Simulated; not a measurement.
Runs of the program on SnPt. The structure is hexagonal, space group P6_3/mmc (No. 194). Conventional cell: a = 4.101 Å, b = 4.101 Å, c = 5.441 Å, α = 90.00°, β = 90.00°, γ = 120.00°. Pt (site symmetry -3m) is surrounded by 2 Pt at 2.72 Å and 6 Sn at 2.73 Å. Sn (site symmetry -6m2) is surrounded by 6 Pt at 2.73 Å.

```tsv
task	level	cutoff (eV)	points for each segment of the path	gap on the mesh (eV)	pressure (GPa)
single point	r2SCAN50	500	-	none	-2.6
band structure	HSE03	420	4	none	3.3
single point	HF	420	-	none	(b)
single point	r2SCAN0	500	-	none	0.5
single point	PBEsol0	420	-	none	(a)
```

Alike in all rows: potentials or basis built-in PAW; no spin polarisation; cell as given; k mesh 4 × 4 × 3; smearing fermi-dirac 0.05 eV; the mesh is coarse, so values aren't converged.

Q: Estimate the missing entries.

A: (a) -1.4; (b) 7.9.

Caveats: all runs use coarse meshes; the PAW data sets come from PBE, with cores solved anew for the run's functional, which leaves a small shift of forces and pressure; the thresholds are loose for stress; spin-orbit coupling is left out, which moves the levels of the heavy elements (some runs).

A k mesh can miss the band edges, and the runs leave out spin-orbit coupling on Pt, Sn.

A gap of «none» marks a metal or a gap under the smearing width.

Timing: 5 timed runs behind this (inputs of 4 atoms) took 11 s to 6.3 min of wall time each (median 25 s), on 2 threads of various AMD EPYC and Intel Xeon processors, plus one NVIDIA H100 GPU for 3 of the runs. The hosts were shared with other jobs. The program was a development build.
